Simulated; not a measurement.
The system is HfSiSe.

```
CELL_PARAMETERS angstrom
3.63000 0.00000 0.00000
0.00000 3.63000 0.00000
0.00000 0.00000 8.32000
ATOMIC_POSITIONS crystal
Hf 0.50000 0.00000 0.74100
Hf 0.00000 0.50000 0.25900
Se 0.50000 0.00000 0.38500
Se 0.00000 0.50000 0.61500
Si 0.50000 0.50000 0.00000
Si 0.00000 0.00000 0.00000
```

| Item | Value |
| --- | --- |
| Program | unnamed code |
| Task | single point |
| Functional | PBE |
| Potentials or basis | built-in PAW |
| Cutoff | 420 eV (not typed: the program's choice for these potentials) |
| k mesh | 7 × 7 × 4 |
| Occupations | fermi-dirac, width 0.05 eV |
| Spin | no spin polarisation |

On this cell: pressure -0.8 GPa; largest force 0.379 eV/Å; band gap on the k mesh none (metal or under the smearing width).

The same run follows on a disturbed copy (atoms moved at random, drawn with an rms of 0.05 Å):

```
CELL_PARAMETERS angstrom
3.63000 0.00000 0.00000
0.00000 3.63000 0.00000
0.00000 0.00000 8.32000
ATOMIC_POSITIONS crystal
Hf 0.50524 0.99718 0.73911
Hf 0.00431 0.48197 0.26013
Se 0.48688 0.99212 0.38814
Se 0.99508 0.50633 0.61275
Si 0.50057 0.49220 0.99613
Si 0.99527 0.00925 0.00436
```

Problem. What does the disturbed cell give?

Solution. The energy (extrapolated to zero smearing) moves by +15.5 meV/atom; pressure -0.7 GPa; largest force 0.785 eV/Å; band gap on the k mesh none (metal or under the smearing width).

Forces on the atoms (eV/Å):
```
Hf  -0.310  0.129  0.560
Hf  -0.406  0.546 -0.392
Se   0.442 -0.078 -0.593
Se   0.149 -0.328  0.529
Si  -0.022  0.183  0.269
Si   0.147 -0.453 -0.374
```

Stress tensor (GPa, compression positive):
```
-0.58 -0.20  0.12
-0.20  0.11  0.54
 0.12  0.54 -1.76
```

Time and hardware: of two timed runs behind this (PBE single point; inputs of 6 atoms), the shorter needed 7.8 s of wall time and the longer 37 s, on 2 threads of Arm Neoverse V1. Launch command: `dft run input.yaml --threads 2 --pin off --max-ram 5120MiB --backend cpu --events-out ev --progress --plain --runs-dir out`. The hosts were shared, so the times are rough. The program was a development build.
